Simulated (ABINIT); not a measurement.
Runs of ABINIT 10.8.3 (patched build) on MnPd. It takes space group P4/mmm (No. 123, tetragonal). The conventional cell has a = 2.877 Å, b = 2.877 Å, c = 3.585 Å, α = 90.00°, β = 90.00°, γ = 90.00°. Pd (site symmetry 4/mmm) is surrounded by 8 Mn at 2.71 Å and 4 Pd at 2.88 Å. Around Mn (site symmetry 4/mmm) lie 8 Pd at 2.71 Å and 4 Mn at 2.88 Å. 

```tsv
level	potentials or basis	k mesh	cutoff (eV)	fine-grid cutoff	mesh quality	gap on the mesh (eV)	pressure (GPa)	moment (μB)
PBE	JTH PAW PBE v2.0	4 × 4 × 3	707	1306.15 eV	coarse	none	(b)	4.18
PBEsol	JTH PAW PBE v2.0	5 × 5 × 5	707	1306.15 eV	coarse	none	-3.5	4.45
LDA	JTH PAW LDA v2.0	5 × 5 × 5	626	1224.51 eV	coarse	none	-	4.38
LDA	JTH PAW LDA v2.0	4 × 4 × 3	626	1224.51 eV	coarse	none	-	3.96
PBE	JTH PAW PBE v2.0	7 × 7 × 6	707	1306.15 eV	not flagged	none	3.3	(a)
PBEsol	JTH PAW PBE v2.0	4 × 4 × 3	707	1306.15 eV	coarse	none	(c)	4.17
LDA	JTH PAW LDA v2.0	7 × 7 × 6	626	1224.51 eV	not flagged	none	-	4.38
PBE	JTH PAW PBE v2.0	5 × 5 × 5	707	1306.15 eV	coarse	none	3.7	4.45
```

Alike in all rows: task single point; spin collinear, ferromagnetic start; cell as given; smearing fermi-dirac 0.05 eV.

Problem. Estimate the missing entries.

Solution. (a) 4.39; (b) 2.5; (c) -4.9.

Caveats: some runs use coarse meshes; the PAW data sets were made with another functional, which shifts forces and pressure a little (some runs).

A k mesh can miss the band edges, and the runs leave out spin-orbit coupling on Pd.

A gap of «none» marks a metal or a gap under the smearing width.

Wall time of the runs with 2 atoms in the input: LDA single point (3 runs), 23 to 77 s each; PBEsol single point (2 runs), 51 to 63 s each; PBE single point (3 runs), 41 s to 1.8 min each. They ran on one thread of Intel Xeon Platinum 8488C (Sapphire Rapids). Launch command: `abinit run.abi > log 2>&1`. This isn't a like-for-like benchmark. The hosts were shared with other jobs, which can slow a run.
